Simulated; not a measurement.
Cell and atoms are relaxed with the symmetry kept. Start:

```
CELL_PARAMETERS angstrom
0.00000 5.40022 5.40022
5.40022 0.00000 5.40022
5.40022 5.40022 0.00000
ATOMIC_POSITIONS crystal
Cs 0.75000 0.75000 0.75000
Cs 0.25000 0.25000 0.25000
Tl 0.00000 0.00000 0.00000
Au 0.50000 0.50000 0.50000
Cl 0.74055 0.25945 0.25945
Cl 0.25945 0.25945 0.74055
Cl 0.25945 0.74055 0.74055
Cl 0.25945 0.74055 0.25945
Cl 0.74055 0.25945 0.74055
Cl 0.74055 0.74055 0.25945
```

Theory: DFT PBE, scalar-relativistic, plane waves, PAW.

Cutoff 420 eV; k points 6×6×6 on the computed 10-atom cell (Γ-centred); Gaussian smearing, width 0.10 eV; no spin polarisation.

**Question.** What does it relax to?

**Answer.** The volume goes down by 0.06 Å³/atom to 31.44 Å³/atom, and the energy changes by under 0.1 meV/atom. Final structure:
```yaml
crystal:
  lattice:
    - [0.00000, 5.39672, 5.39672]
    - [5.39672, 0.00000, 5.39672]
    - [5.39672, 5.39672, 0.00000]
  atoms:
    - { symbol: Cs, position: [0.75000, 0.75000, 0.75000] }
    - { symbol: Cs, position: [0.25000, 0.25000, 0.25000] }
    - { symbol: Tl, position: [0.00000, 0.00000, 0.00000] }
    - { symbol: Au, position: [0.50000, 0.50000, 0.50000] }
    - { symbol: Cl, position: [0.74014, 0.25986, 0.25986] }
    - { symbol: Cl, position: [0.25986, 0.25986, 0.74014] }
    - { symbol: Cl, position: [0.25986, 0.74014, 0.74014] }
    - { symbol: Cl, position: [0.25986, 0.74014, 0.25986] }
    - { symbol: Cl, position: [0.74014, 0.25986, 0.74014] }
    - { symbol: Cl, position: [0.74014, 0.74014, 0.25986] }
```

Course of the relaxation (steps run on the plane waves of an earlier cell, and the basis is chosen afresh near the end, so energy and pressure can step there; trial steps that raised the energy were taken back; energies are free energies):

```tsv
step	largest force component (eV/Å)	P (GPa)	V (Å³/atom)
1	0.021	-0.08	31.50
2	0.009	-0.02	31.45
3	0.001	0.01	31.44
4	0.001	0.01	31.44
```

Spin–orbit coupling is left out, which can shift energies with elements as heavy as these.

Cost: 1 run of about 2.7 core-minutes, on AMD EPYC (Zen 3) (shared hosts).